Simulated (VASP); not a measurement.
Input of a VASP 6.6.1 run:

Contents of POSCAR:

```
GaSe
1.0
    1.8870902652      1.0895120726      8.7046986292
   -1.8870902652      1.0895120726      8.7046986292
    0.0000000000     -2.1790241452      8.7046986292
Se Ga
2 2
Direct
    0.5759746700      0.5759746700      0.5759746700
    0.7576723700      0.7576723700      0.7576723700
    0.9535395200      0.9535395200      0.9535395200
    0.0468134400      0.0468134400      0.0468134400
```

INCAR.step1

```
SYSTEM = GaSe
PREC = Accurate ; ENCUT = 450
EDIFF = 1E-8 ; ISMEAR = 0
SIGMA = 0.01 ; LREAL = .False.
LASPH = .True. ; NELM = 80
ALGO = Normal ; LWAVE = .True.
LCHARG = .False. ; GGA = PE
```

INCAR.step2

```
SYSTEM = GaSe
PREC = Accurate ; ENCUT = 450
EDIFF = 1E-8 ; ISMEAR = 0
SIGMA = 0.01 ; LREAL = .False.
LASPH = .True. ; NELM = 1
ALGO = Exact ; LWAVE = .True.
LCHARG = .False. ; GGA = PE
NBANDS = 161 ; LOPTICS = .True.
ISTART = 1
```

File INCAR.step3:

```
SYSTEM = GaSe
PREC = Accurate ; ENCUT = 450
EDIFF = 1E-8 ; ISMEAR = 0
SIGMA = 0.01 ; LREAL = .False.
LASPH = .True. ; ALGO = EVGW0
LWAVE = .False. ; LCHARG = .False.
GGA = PE ; NELMGW = 1
NBANDS = 161 ; ENCUTGW = 70
NOMEGA = 50 ; PRECFOCK = Fast
ISTART = 1 ; NBANDSGW = 27
```

The input KPOINTS:

```
Automatic mesh
0
Gamma
  4 4 4
  0 0 0
```

Potentials or basis: VASP PAW PBE potentials, release 64 (Se_GW, Ga_d_GW).

Launch:

```bash
$ cat potpaw_PBE.64/Se_GW/POTCAR potpaw_PBE.64/Ga_d_GW/POTCAR > POTCAR
$ cp INCAR.step1 INCAR
$ mpirun -np 1 vasp_std > vasp.out
$ cp INCAR.step2 INCAR
$ mpirun -np 1 vasp_std > vasp.out
$ cp INCAR.step3 INCAR
$ mpirun -np 1 vasp_std > vasp.out
```

Problem. Predict the quasiparticle gap.

Solution. 2.35 eV.

Problem. Estimate the least direct quasiparticle gap.

Solution. 2.35 eV.

Problem. Predict the band gap on the k mesh, mean-field level.

Solution. 1.32 eV, direct.

Caveat: the k mesh is coarse (spacing up to 0.48 Å⁻¹), so the values aren't converged; bands, screening cutoff and mesh are small and nothing is extrapolated, so the quasiparticle values aren't converged. A k mesh can miss the band edges.

Cost: the VASP run behind this (4 atoms in its input) needed 55 min on one MPI rank of Intel Xeon 6975P-C (Granite Rapids). The host was shared, so the time is rough.
